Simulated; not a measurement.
How much do the gradients of SrLiAlF6 depend on the method?

Cell: a computed structure from the Materials Project (it need not be an observed phase).

```cif
data_SrLiAlF6
_symmetry_space_group_name_H-M 'P-31c'
_symmetry_Int_Tables_number 163
_cell_length_a 5.0404
_cell_length_b 5.0404
_cell_length_c 10.2466
_cell_angle_alpha 90.000
_cell_angle_beta 90.000
_cell_angle_gamma 120.000
loop_
_atom_site_label
_atom_site_type_symbol
_atom_site_symmetry_multiplicity
_atom_site_Wyckoff_symbol
_atom_site_fract_x
_atom_site_fract_y
_atom_site_fract_z
Li Li 2 c 0.3333 0.6667 0.2500
Sr Sr 2 b 0.0000 0.0000 0.0000
Al Al 2 d 0.6667 0.3333 0.2500
F F 12 i 0.3861 0.0279 0.1490
```

One atom of each set is listed.

First run. The numbers come from a DFT calculation (PBE, plane waves and PAW, scalar-relativistic, 420 eV cutoff, Γ-centred 5×5×3 k-points, Fermi–Dirac smearing 0.02 eV).

```json
{"site": "Sr", "V_zz (10²¹ V/m²)": "-4.23", "η": "0.00"}
{"site": "F", "V_zz (10²¹ V/m²)": "5.83", "η": "0.31"}
```

Second run. The same atoms and settings, except that spin–orbit coupling is included (fully relativistic PAW files).

Question: Given the first result, estimate the second.

Answer: 

```csv
site,V_zz,η,change of V_zz
Sr,-4.23,0.00,0.00
F,5.83,0.31,0.00
```

No V_zz moves by more than 0.01. Sites with |V_zz| of 0.02 or less aren't listed.

At this cell the principal stresses reach 5 GPa in size with PBE, which can matter for small gradients. The largest force is 0.3 eV/Å, so the atoms aren't at the calculated equilibrium and relaxing them would move these values.

Cost: of two timed runs behind this (inputs of 18 atoms), the shorter took 17 s of wall time and the longer 2.8 min, on one thread of Arm Neoverse V2. Launch command: `dft run input.yaml --threads 1 --pin off --max-ram 2560MiB --backend cpu --events-out ev --progress --plain --runs-dir out`. The hosts were shared, so the times are rough. The program was a development build.
